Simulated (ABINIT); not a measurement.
The system is MoPt.

```
Pt Mo
1.0
     2.82147    0.00000    0.00000
    -1.41074    2.44347    0.00000
     0.00000    0.00000    4.52709
Pt Mo
1 1
Direct
  0.33333 0.66667 0.50000
  0.66667 0.33333 0.00000
```

The cell comes from a database or a generator and needn't be the stable form of this composition.

```yaml
Program: ABINIT 10.8.3 (patched build)
Task: relaxation of cell and atoms
Functional: LDA
Potentials_or_basis: PseudoDojo NC SR LDA v0.4.1 standard
Cutoff: 1088 eV
k_mesh: 8 × 8 × 4
Occupations: fermi-dirac, width 0.05 eV
Spin: no spin polarisation
```

At the start: pressure -15.6 GPa; volume 15.61 Å³/atom.

**Question.** How do energy, volume and symmetry change on relaxing?

**Answer.** Over 7 steps the energy falls by 49.6 meV/atom and the volume is 14.72 Å³/atom (-5.7 %); space group P-6m2 (No. 187, to 0.05 Å).

Step by step:
```csv
step,energy change (eV),largest force (eV/Å),pressure (GPa),volume (Å³)
1,0.0000,0.0000,-15.57,31.21
2,-0.0909,0.0000,-3.07,29.75
3,-0.0970,0.0000,0.63,29.38
4,-0.0985,0.0000,0.72,29.37
5,-0.0993,0.0000,0.12,29.42
6,-0.0993,0.0000,0.01,29.43
7,-0.0993,0.0000,0.00,29.43
```

Final structure:
```
Pt Mo
1.0
     2.74727    0.00000    0.00000
    -1.37364    2.37921    0.00000
     0.00000    0.00000    4.50255
Pt Mo
1 1
Direct
  0.33333 0.66667 0.50000
  0.66667 0.33333 0.00000
```

Cost: the LDA cell relaxation behind this (2 atoms in its input) took 4 min on 4 MPI ranks of AMD EPYC 7571. Launch command: `mpirun --bind-to none -np 4 abinit run.abi > log 2>&1`. The host was shared, so the time is rough.
